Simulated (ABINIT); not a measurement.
Crystal: TlBi2.

```xyz
3
Lattice="5.7087 0.0000 0.0000 -2.8543 4.9438 0.0000 0.0000 0.0000 3.3938" Properties=species:S:1:pos:R:3 pbc="T T T"
Bi    0.0000    3.2959    1.6969
Bi    2.8543    1.6479    1.6969
Tl    0.0000    0.0000    0.0000
```

The cell is a database's computed one.

Base run:

```yaml
Program: ABINIT 10.8.3 (patched build)
Functional: LDA
Potentials_or_basis: PseudoDojo NC SR LDA v0.4 stringent
Cutoff: 925 eV
k_mesh: 4 × 4 × 6
Occupations: fermi-dirac, width 0.05 eV
Spin: no spin polarisation
```

Its results: pressure -4.8 GPa.

**Question.** The run is repeated on the same cell with these changes: k mesh from 4 × 4 × 6 to 10 × 10 × 12, shifted; occupations from fermi-dirac, width 0.05 eV to gaussian, width 0.1 eV. What comes out?

**Answer.** Pressure -5.2 GPa.

Timing: of two timed runs behind this (inputs of 3 atoms), the shorter took 42 s of wall time and the longer 8.2 min, on 4 MPI ranks of Arm Neoverse V1. Among them: LDA single point, 42 s. The hosts were shared with other jobs, which can slow a run.
